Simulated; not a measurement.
# TiW under changes of volume

One of the cells (16.055 Å³/atom); the others are scaled copies at fixed shape and fractional positions:

```
W Ti
1.0
     1.59373   -2.25463    0.00000
     1.59373    2.25463    0.00000
     0.00000    0.00000    4.46812
W Ti
1 1
Direct
  0.50000 0.50000 0.50000
  0.00000 0.00000 0.00000
```

The cell comes from a database or a generator and needn't be the stable form of this composition.

| Quantity | Value |
| --- | --- |
| Program | unnamed code |
| Functional | PBEsol |
| Potentials or basis | all-electron LAPW, scalar-relativistic |
| Cutoff | 303 eV (chosen from the basis error) |
| Basis error allowed | 0.0005 eV/atom |
| k mesh | 10 × 10 × 6 |
| Occupations | fermi-dirac, width 0.05 eV |
| Spin | no spin polarisation |

```csv
volume (Å³/atom),energy over the lowest point (meV/atom),pressure (GPa)
15.092,12.44,7.9
15.413,1.64,3.1
15.734,0.00,-1.2
16.055,6.66,-5.2
16.376,20.87,-8.8
16.697,41.94,-12.1
17.018,?,?
```

What does the run at 17.018 Å³/atom give?

Energy over the lowest point 69.25 meV/atom; pressure -15.0 GPa.

Worked out: A Birch-Murnaghan fit of order 3 (a polynomial in V^(-2/3)) to the other rows has its minimum at 15.63 Å³/atom with B0 = V·E''(V) = 208 GPa and B' = 3.7 at fixed shape and positions, which overstates the stiffness. It gives 69.24 meV/atom at 17.018 Å³/atom, against the run's 69.25, and -dE/dV = -15.1 GPa, against -15.0.

Energies are extrapolated to zero smearing.

Timing: 7 timed runs behind this (PBEsol single point; inputs of 2 atoms) needed 53 to 57 s of wall time each (median 55 s), on one thread of Arm Neoverse V1. Launch command: `dft run input.yaml --threads 1 --pin off --max-ram 3072MiB --backend cpu --events-out ev --progress --plain --runs-dir out`. The hosts were shared with other jobs. The program was a development build.
